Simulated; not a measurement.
# LiTiO2 (R-3m): equation of state, part 2 of 2

Earlier steps stand in the parts before.

### 3 Single point, PBE, 8.86 Å³/atom (volume scaled by 0.96)

The input, input.yaml:

```yaml
crystal:
  lattice:
    - [1.4385079536, 0.8305229542, 4.9440536615]
    - [-1.4385079536, 0.8305229542, 4.9440536615]
    - [0.0, -1.6610459085, 4.9440536615]
  atoms:
    - { symbol: Ti, position: [0.0, 0.0, 0.0] }
    - { symbol: O, position: [0.74599, 0.74599, 0.74599] }
    - { symbol: O, position: [0.25401, 0.25401, 0.25401] }
    - { symbol: Li, position: [0.5, 0.5, 0.5] }
hamiltonian:
  xc: pbe
  pseudopotentials: { kind: paw }
kpoints:
  mp_grid: { grid: [11, 11, 11] }
scf:
  occupations: { method: fermi_dirac, width: 0.05 }
output:
  forces: true
  stress: true
  eigenvalues: true
  write_density: true
  write_potential: true
  elf: true
  volumetric_format: npy
```

Potentials or basis: built-in PAW.

Run with:

```console
$ dft run input.yaml --threads 2 --pin off --max-ram 5120MiB --backend cpu --events-out ev --progress --plain --runs-dir out
```

Output:

```text
Warning: RAYON_NUM_THREADS=2 ignored (pool sized by the plan → 2); use --threads N
basis.fft_grid_basis auto: the FFT boxes are laid along the combinations [[1, -1, 0], [0, 1, 0], [0, -1, 1]] of the cell's own vectors, 2.877, 5.216 and 2.877 Å long. The dense box has 20×36×20 points. Along the cell's own vectors, as sized, it would have 36×36×36, 3.24 times as many. Of the 12 symmetry operations that the crystal satisfies within crystal.symmetry.tolerance (time reversal apart; of a slab, those that keep its plane) the dense box along the cell's own vectors carries 12, and the one as laid loses 8 of those. basis.fft_grid_basis: typed keeps the cell's own vectors: state it where this run's energies or levels are differenced outside the engine with another run's, or held beside a run that keeps those vectors. Those combinations have planes normal to reciprocal vector 3, as the cell's own vectors have. Each planar average written beside output.write_density, output.write_potential has a row for each plane of the box: 20. The volumetric files lie along those combinations, not along the cell's own vectors: a cube or XSF file states them, and fields.json those of NumPy files.
Engine: dft, x86_64-unknown-linux-gnu
Pseudopotentials: kind: paw
Pseudopotential: Ti, paw, valence charge 12, recommended cutoff 420 eV (normal), Ti.paw
Pseudopotential: O, paw, valence charge 6, recommended cutoff 420 eV (normal), O.paw
Pseudopotential: Li, paw, valence charge 3, recommended cutoff 420 eV (normal), Li.paw
Functional definition: PBE
  parameter kappa = 0.804
  parameter beta = 0.06672455060314922
  exchange = pbe_x(kappa = kappa, mu = beta*pi^2/3)
  correlation = pbe_c(beta = beta)
Crystal: 4 atoms, lattice volume = 35.440 Å³
Basis set: ecut = 420 eV, 683 PW (Γ), FFT grids on a1−a2, a2, −a2+a3, exchange–correlation on 40×72×40 points (8 copies of the dense FFT grid, shifted against one another)
Bands: 18, of which v1, the nominal top of the filled ones, is band 14 counted from 1 (13 counted from 0)
Symmetry: 12 space group operations
Space group: R-3m (ITA 166), of the structure as read, at distance tolerance 3.3e-5 Å
k-points: 146 of 1331
Non-local potential: Ti, projectors of the file, l = 0: 3, l = 1: 2, l = 2: 3, l = 3: 1
Non-local potential: O, projectors of the file, l = 0: 2, l = 1: 2, l = 2: 1
Non-local potential: Li, projectors of the file, l = 0: 3, l = 1: 2, l = 2: 1
PAW form: soft (Blöchl's): semilocal exchange-correlation on the pseudo side does not see the compensation charge
PAW one-centre angular grid: Ti, 590 points (default); XC on 64 Gauss nodes
PAW one-centre angular grid: O, 110 points (default); XC on 64 Gauss nodes
PAW one-centre angular grid: Li, 110 points (default); XC on 64 Gauss nodes
Initial density: superposition of atomic densities (neutral atoms: chi_scale 0, normalization atom), corrected by the library's trained network
Initial wavefunctions: pseudopotential atomic-orbital guess
Functional: x = pbe(κ = 0.804, μ = 0.2195149727645171), c = pbe(β = 0.06672455060314922)
SCF iter   1: F=—  HF=-3844.701550 eV  |F-HF|=—  |Δ(HF+E_count)|=         —  Δρ=3.47e-3  dr2=5.83e-3  ethr=1.77e-3  ⟨swp⟩=4.7  Hψ=10718  notcnv=0
preconditioner: auto → Kerker (q_TF=auto, 2.607 Å⁻¹)  [metal: Δε(μ)=0.033 eV  Ē_g=10.993 eV  σ=0.050 eV  W_gap=0.17  n_scr=10 (ndim 8)  ℏωp=25.7 eV  f_vac=0.000  D(μ)=1.95/eV (n_scr^D=22)]
SCF iter   2: F=—  HF=-3844.701137 eV  |F-HF|=—  |Δ(HF+E_count)|=   4.13e-4  Δρ=1.94e-3  dr2=2.40e-3  ethr=2.16e-5  ⟨swp⟩=1.5  Hψ=4071  notcnv=0
SCF iter   3: F=—  HF=-3844.700721 eV  |F-HF|=—  |Δ(HF+E_count)|=   4.17e-4  Δρ=3.95e-4  dr2=1.84e-4  ethr=8.88e-6  ⟨swp⟩=2.0  Hψ=3546  notcnv=0
SCF iter   4: F=—  HF=-3844.700671 eV  |F-HF|=—  |Δ(HF+E_count)|=   4.94e-5  Δρ=1.56e-4  dr2=8.12e-6  ethr=6.82e-7  ⟨swp⟩=2.0  Hψ=3560  notcnv=0
SCF iter   5: F=—  HF=-3844.700644 eV  |F-HF|=—  |Δ(HF+E_count)|=   2.66e-5  Δρ=5.97e-5  dr2=1.41e-6  ethr=3.01e-8  ⟨swp⟩=2.2  Hψ=3805  notcnv=0
SCF iter   6: F=—  HF=-3844.700645 eV  |F-HF|=—  |Δ(HF+E_count)|=   3.85e-7  Δρ=1.72e-5  dr2=2.70e-7  ethr=5.24e-9  ⟨swp⟩=2.5  Hψ=4405  notcnv=0
SCF iter   7: F=-3844.700645 eV  HF=-3844.700645 eV  |F-HF|=1.12e-9  |Δ(HF+E_count)|=   6.34e-8  Δρ=4.91e-6  dr2=8.51e-9  ethr=3.70e-10  ⟨swp⟩=8.0  Hψ=14388  notcnv=0
SCF 1 converged in 7 iterations: F = -3844.700645 eV  dr2 = 8.51e-9
SCF converged after 7 iterations
Free energy (F): -3844.700645 eV
Harris-Foulkes:  -3844.700645 eV  (|F-HF|=1.12e-9)
Internal energy: -3844.684907 eV  (E = F + TS)
E sigma→0 (E₀):  -3844.692776 eV
Entropy (-TS):   -0.015738 eV (-3.935 meV/atom)
Fermi energy:    12.284398 eV
--- Per-component energies (eV) ---
  E_band       = -233.493402
  E_kinetic    = 651.319932
  E_local      = -1692.009100  (includes V_loc(G=0)·N_el)
  E_nonlocal   = 69.155074
  E_hartree    = 660.460041
  E_xc         = -259.138253
  E_vxc        = -328.681923  (∫ρ·V_xc dr)
  E_paw        = -1384.452368  (= ΣΔE_a)
  E_vpaw       = -254.200066  (= ΣTr[D̂ρ^β])
  E_aug_tail   = 0.005054  (compensation charges beyond the density's cutoff)
  E_ewald      = -1890.025286
  E_smearing   = -0.015738  (= −TS)
  E_closure    = -0.000000  (closes the sum)
  Σ components = -3844.700645   (vs F -3844.700645, Δ=0.00e0)
--- Forces (eV/Å), atoms counted from 1 ---
  atom   1  Ti    -0.00000000     0.00000000     0.00000000
  atom   2  O      0.00000000    -0.00000000     0.36726029
  atom   3  O      0.00000000     0.00000000    -0.36726029
  atom   4  Li    -0.00000000     0.00000000    -0.00000000
  max |Σ_I F_I| component: 5.55e-17 eV/Å
--- Stress (GPa, compression-positive) ---
        7.210377       0.000000       0.000000
        0.000000       7.210377       0.000000
        0.000000       0.000000       6.142323
  P = ⅓ Tr σ = 6.8544 GPa (68.544 kbar)
--- Band table (eV; the first three rows and the last of 146) ---
  k-point 0: bands = ["-45.9046", "-33.9066", "-22.2379", "-21.9065", "-21.9065", "-8.5561", "-7.2473", "4.2142", "6.5251", "6.5251", "8.2149", "8.6356", "8.6356", "12.6111", "12.6111", "12.9860", "15.4562", "15.4562"]
  k-point 1: bands = ["-45.8961", "-33.9043", "-22.2221", "-21.9687", "-21.9185", "-8.4558", "-7.2662", "4.3524", "6.2746", "6.5603", "8.2018", "8.3264", "8.4988", "12.5636", "12.7730", "13.0441", "15.2587", "15.4693"]
  k-point 2: bands = ["-45.8732", "-33.8981", "-22.1819", "-22.1301", "-21.9507", "-8.1905", "-7.3110", "4.7135", "5.8733", "6.6232", "7.1901", "8.2148", "8.2946", "12.3577", "13.1536", "13.2889", "15.1102", "15.5225"]
  k-point 145: bands = ["-45.8961", "-33.9046", "-22.2225", "-21.9687", "-21.9186", "-8.2770", "-7.4904", "5.4002", "5.9220", "6.6204", "7.2751", "8.0985", "8.4047", "12.5550", "12.7884", "13.1757", "15.2389", "15.4673"]
```

rho_z.tsv:

```text
# z_ang	rho[e/angstrom^3]
# format = dft-planar-average/11
# lattice	1.438507954	0.830522954	4.944053662
# lattice	-1.438507954	0.830522954	4.944053662
# lattice	0.000000000	-1.661045908	4.944053661
# sites	4
# site	22	0.000000000	0.000000000	0.000000000
# site	8	0.000000000	-0.000000000	11.064643773
# site	8	0.000000000	-0.000000000	3.767517212
# site	3	0.000000000	-0.000000000	7.416080492
0.000000	1.016857e0
0.260781	1.007202e0
0.521562	9.738544e-1
0.782344	9.104324e-1
1.043125	8.211392e-1
1.303906	7.239272e-1
[... 12 lines left out ...]
4.694062	9.738544e-1
4.954843	1.007202e0
```

v_z.tsv:

```text
# z_ang	v_es[eV]	v_tot[eV]
# format = dft-planar-average/11
# xc	pbe
# density_cutoff_ev	1680
# datasets	Ti=:simpson_from_first_knot:soft	O=:simpson_from_first_knot:soft	Li=:simpson_from_first_knot:soft
# lattice	1.438507954	0.830522954	4.944053662
# lattice	-1.438507954	0.830522954	4.944053662
# lattice	0.000000000	-1.661045908	4.944053661
# sites	4
# site	22	0.000000000	0.000000000	0.000000000
# site	8	0.000000000	-0.000000000	11.064643773
# site	8	0.000000000	-0.000000000	3.767517212
# site	3	0.000000000	-0.000000000	7.416080492
0.000000	4.228618e0	-7.806126e0
0.260781	3.932146e0	-8.068169e0
0.521562	3.419213e0	-8.473712e0
0.782344	3.160540e0	-8.507881e0
1.043125	3.234609e0	-8.100871e0
1.303906	3.625357e0	-7.376890e0
[... 12 lines left out ...]
4.694062	3.419213e0	-8.473712e0
4.954843	3.932146e0	-8.068169e0
```

Run time: 3.4 s. Hardware: 2 threads of Intel Xeon at 2.70GHz, shared host; peak memory 0.41 GiB.

What came out:

| Item | Value |
| --- | --- |
| Free energy | -3844.7006 eV |
| Pressure | 6.9 GPa |
| Largest force | 0.367 eV/Å |
| Band gap on the k mesh | none (metal or under the smearing width) |

Caveat: the pressure holds a Pulay correction of +0.7 GPa for the finite cutoff; an odd number of electrons without spin polarisation forces a metal; a magnetic or distorted state may lie lower; semilocal functionals often make such compounds metallic where correlation or magnetic order opens a gap, which also shifts bond lengths.

### 4 Single point, PBE, 9.04 Å³/atom (volume scaled by 0.98)

input.yaml, as its differences from that of step 3:

```diff
@@ -2,5 +2,5 @@
   lattice:
-    - [1.4385079536, 0.8305229542, 4.9440536615]
-    - [-1.4385079536, 0.8305229542, 4.9440536615]
-    - [0.0, -1.6610459085, 4.9440536615]
+    - [1.4484290116, 0.8362508797, 4.9781516608]
+    - [-1.4484290116, 0.8362508797, 4.9781516608]
+    - [0.0, -1.6725017595, 4.9781516608]
   atoms:
@@ -21,5 +21 @@
   eigenvalues: true
-  write_density: true
-  write_potential: true
-  elf: true
-  volumetric_format: npy
```

Run with:

```console
$ dft run input.yaml --threads 2 --pin off --max-ram 5120MiB --backend cpu --events-out ev --progress --plain --runs-dir out
```

Run time: 2.2 s. Hardware: 2 threads of Intel Xeon at 2.70GHz, shared host; peak memory 0.41 GiB.

The run converged. Its results:

| Property | Result |
| --- | --- |
| Free energy | -3844.7225 eV |
| Pressure | 2.7 GPa |
| Largest force | 0.132 eV/Å |
| Band gap on the k mesh | none (metal or under the smearing width) |

Caveat: the pressure holds a Pulay correction of +0.6 GPa for the finite cutoff; an odd number of electrons without spin polarisation forces a metal; a magnetic or distorted state may lie lower; semilocal functionals often make such compounds metallic where correlation or magnetic order opens a gap, which also shifts bond lengths.

### 5 Single point, PBE, 9.23 Å³/atom

input.yaml, as its differences from that of step 4:

```diff
@@ -2,5 +2,5 @@
   lattice:
-    - [1.4484290116, 0.8362508797, 4.9781516608]
-    - [-1.4484290116, 0.8362508797, 4.9781516608]
-    - [0.0, -1.6725017595, 4.9781516608]
+    - [1.458215991, 0.8419013949, 5.011788841]
+    - [-1.458215991, 0.8419013949, 5.011788841]
+    - [0.0, -1.6838027899, 5.011788841]
   atoms:
@@ -21 +21,5 @@
   eigenvalues: true
+  write_density: true
+  write_potential: true
+  elf: true
+  volumetric_format: npy
```

Run with:

```console
$ dft run input.yaml --threads 2 --pin off --max-ram 5120MiB --backend cpu --events-out ev --progress --plain --runs-dir out
```

It took 3 s on 2 threads of Intel Xeon at 2.70GHz, shared host; peak memory 0.41 GiB.

The run converged. Its results:

```yaml
Free_energy: -3844.7261 eV
Pressure: -1.1 GPa
Largest_force: 0.085 eV/Å
Band_gap_on_the_k_mesh: none (metal or under the smearing width)
```

Caveat: the pressure holds a Pulay correction of +0.6 GPa for the finite cutoff; an odd number of electrons without spin polarisation forces a metal; a magnetic or distorted state may lie lower; semilocal functionals often make such compounds metallic where correlation or magnetic order opens a gap, which also shifts bond lengths.

### 6 Single point, PBE, 9.41 Å³/atom (volume scaled by 1.02)

input.yaml, as its differences from that of step 5:

```diff
@@ -2,5 +2,5 @@
   lattice:
-    - [1.458215991, 0.8419013949, 5.011788841]
-    - [-1.458215991, 0.8419013949, 5.011788841]
-    - [0.0, -1.6838027899, 5.011788841]
+    - [1.467873332, 0.8474770633, 5.0449804629]
+    - [-1.467873332, 0.8474770633, 5.0449804629]
+    - [0.0, -1.6949541267, 5.0449804629]
   atoms:
@@ -21,5 +21 @@
   eigenvalues: true
-  write_density: true
-  write_potential: true
-  elf: true
-  volumetric_format: npy
```

Potentials or basis: built-in PAW.

Run with:

```console
$ dft run input.yaml --threads 2 --pin off --max-ram 5120MiB --backend cpu --events-out ev --progress --plain --runs-dir out
```

Wall time 2.7 s (2 threads of Intel Xeon at 2.70GHz, shared host); peak memory 0.41 GiB.

The run converged. Its results:

- Free energy: -3844.7132 eV
- Pressure: -4.4 GPa
- Largest force: 0.285 eV/Å
- Band gap on the k mesh: none (metal or under the smearing width)

Caveat: the pressure holds a Pulay correction of +0.6 GPa for the finite cutoff; an odd number of electrons without spin polarisation forces a metal; a magnetic or distorted state may lie lower; semilocal functionals often make such compounds metallic where correlation or magnetic order opens a gap, which also shifts bond lengths.

### 7 Single point, PBE, 9.60 Å³/atom (volume scaled by 1.04)

input.yaml, as its differences from that of step 6:

```diff
@@ -2,5 +2,5 @@
   lattice:
-    - [1.467873332, 0.8474770633, 5.0449804629]
-    - [-1.467873332, 0.8474770633, 5.0449804629]
-    - [0.0, -1.6949541267, 5.0449804629]
+    - [1.4774052441, 0.8529803153, 5.0777409942]
+    - [-1.4774052441, 0.8529803153, 5.0777409942]
+    - [0.0, -1.7059606308, 5.0777409942]
   atoms:
```

Run with:

```console
$ dft run input.yaml --threads 2 --pin off --max-ram 5120MiB --backend cpu --events-out ev --progress --plain --runs-dir out
```

Run time: 3 s. Hardware: 2 threads of Intel Xeon at 2.70GHz, shared host; peak memory 0.41 GiB.

The run converged. Its results:

```yaml
Free_energy: -3844.6857 eV
Pressure: -7.5 GPa
Largest_force: 0.470 eV/Å
Band_gap_on_the_k_mesh: none (metal or under the smearing width)
```

Caveat: the pressure holds a Pulay correction of +0.6 GPa for the finite cutoff; an odd number of electrons without spin polarisation forces a metal; a magnetic or distorted state may lie lower; semilocal functionals often make such compounds metallic where correlation or magnetic order opens a gap, which also shifts bond lengths.

### 8 Single point, PBE, 9.78 Å³/atom (volume scaled by 1.06)

input.yaml, as its differences from that of step 7:

```diff
@@ -2,5 +2,5 @@
   lattice:
-    - [1.4774052441, 0.8529803153, 5.0777409942]
-    - [-1.4774052441, 0.8529803153, 5.0777409942]
-    - [0.0, -1.7059606308, 5.0777409942]
+    - [1.4868157223, 0.8584134575, 5.1100841656]
+    - [-1.4868157223, 0.8584134575, 5.1100841656]
+    - [0.0, -1.716826915, 5.1100841656]
   atoms:
@@ -21 +21,5 @@
   eigenvalues: true
+  write_density: true
+  write_potential: true
+  elf: true
+  volumetric_format: npy
```

Run with:

```console
$ dft run input.yaml --threads 2 --pin off --max-ram 5120MiB --backend cpu --events-out ev --progress --plain --runs-dir out
```

Wall time 3.9 s (2 threads of Intel Xeon at 2.70GHz, shared host); peak memory 0.42 GiB.

The run converged. Its results:

```
Free energy            : -3844.6449 eV
Pressure               : -10.2 GPa
Largest force          : 0.640 eV/Å
Band gap on the k mesh : none (metal or under the smearing width)
```

Caveat: the pressure holds a Pulay correction of +0.6 GPa for the finite cutoff; an odd number of electrons without spin polarisation forces a metal; a magnetic or distorted state may lie lower; semilocal functionals often make such compounds metallic where correlation or magnetic order opens a gap, which also shifts bond lengths.

### 9 Equation of state, PBE

Potentials or basis: built-in PAW.

This step only gathers the single runs of the series.

Results:

| Property | Result |
| --- | --- |
| Equilibrium volume | 9.17 Å³/atom |
| Bulk modulus at fixed shape and positions | 182 GPa |
| Pressure derivative of the bulk modulus | 4.3 |

Energy against volume, from the lowest point:
```
volume (Å³/atom)  energy (meV/atom)
           8.676              16.87
           8.860               6.35
           9.045               0.90
           9.229               0.00
           9.414               3.22
           9.598              10.10
           9.783              20.30
```

Caveat: the cell was scaled at fixed shape and fractional positions, which overstates the stiffness of a crystal with free parameters, most of all of layers and chains.
